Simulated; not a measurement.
**TaAl3: relaxing the structure by PAW and LAPW**

Aim: relax TaAl3 (cell and atoms relaxed from the given volume) with PAW and LAPW. Both runs start alike, so that frozen cores can be judged against all electrons.

Computed with an electronic-structure code (DFT PBE, scalar-relativistic, unless a step's input says otherwise).

## 1. The system as given

Symmetry: I4/mmm, No. 139, tetragonal system. The conventional cell has a = 3.841 Å, b = 3.841 Å, c = 8.540 Å, α = 90.00°, β = 90.00°, γ = 90.00°. Ta (site symmetry 4/mmm) is surrounded by 12 Al at 2.72 to 2.87 Å. Al (site symmetry 4/mmm) has 4 Ta at 2.72 Å and 8 Al at 2.87 Å as nearest neighbours. Around Al (site symmetry -4m2) lie 8 Al at 2.72 to 2.87 Å and 4 Ta at 2.87 Å.

As a file:

```
CELL_PARAMETERS angstrom
-1.92060 1.92060 4.27010
1.92060 -1.92060 4.27010
1.92060 1.92060 -4.27010
ATOMIC_POSITIONS crystal
Ta 0.50000 0.50000 0.00000
Al 0.00000 0.00000 0.00000
Al 0.75000 0.25000 0.50000
Al 0.25000 0.75000 0.50000
```

The cell comes from a crystallographic database entry that wasn't checked; take it as a given geometry, which may be far from equilibrium.

Atoms are numbered in the order of the input: Ta1, Al2, Al3, Al4.

## 2. PAW on the default files

Contents of input.yaml:

```yaml
crystal:
  lattice:
    - [-1.9206, 1.9206, 4.2701]
    - [1.9206, -1.9206, 4.2701]
    - [1.9206, 1.9206, -4.2701]
  atoms:
    - { symbol: Ta, position: [0.5, 0.5, 0.0] }
    - { symbol: Al, position: [0.0, 0.0, 0.0] }
    - { symbol: Al, position: [0.75, 0.25, 0.5] }
    - { symbol: Al, position: [0.25, 0.75, 0.5] }
kpoints:
  mp_grid: { grid: [12, 12, 12] }
scf:
  occupations: { method: fermi_dirac, width: 0.05 }
hamiltonian:
  xc: pbe
  pseudopotentials: { kind: paw }
output:
  forces: true
  stress: true
  efg: { contact_densities: true }
relax:
  f_tol: 0.005
  max_steps: 80
  cell: {}
```

Run with:

```
> dft run input.yaml --threads 1 --pin off --max-ram 3072MiB --backend cpu --events-out ev --progress --plain --runs-dir out
```

## 3. LAPW, all electrons

input.yaml: that of step 2 with these lines changed.

```diff
@@ -16,3 +16,3 @@
   xc: pbe
-  pseudopotentials: { kind: paw }
+  pseudopotentials: { kind: all_electron, lapw: { basis_error: 0.001 } }
 output:
@@ -20,3 +20,2 @@
   stress: true
-  efg: { contact_densities: true }
 relax:
```

Before running it: what results should come out? Wanted: PAW: cell; PAW: volume; PAW: energy gained; PAW: accepted moves; PAW: space group; LAPW: cell; LAPW: volume; LAPW: energy gained; LAPW: accepted moves.

The runs gave:

| quantity | value |
| --- | --- |
| PAW: cell | a = 5.078 Å, b = 5.078 Å, c = 5.078 Å, α = 135.33°, β = 135.33°, γ = 65.01° |
| PAW: volume | 15.946 Å³/atom |
| PAW: energy gained | 0.9 meV/atom |
| PAW: accepted moves | 2 |
| PAW: space group | I4/mmm → I4/mmm |
| LAPW: cell | a = 5.077 Å, b = 5.077 Å, c = 5.077 Å, α = 135.34°, β = 135.34°, γ = 65.01° |
| LAPW: volume | 15.936 Å³/atom |
| LAPW: energy gained | 0.9 meV/atom |
| LAPW: accepted moves | 2 |
| LAPW: space group | I4/mmm → I4/mmm |

What this shows: By PAW the volume changes by +1.2 % in 2 moves, and the energy falls by 0.9 meV/atom. PAW's final volume lies +0.06 % from LAPW's, and its energy gain differs from LAPW's by less than 0.1 meV/atom. LAPW took about 7 times as long as PAW (3.6 min against 31 s, on a shared host and with the outputs that each input asks for).

Hardware used for the timed runs behind this: one thread of Intel Xeon Platinum 8259CL (Skylake/Cascade Lake). The machines were shared with other jobs. The program was a development build.
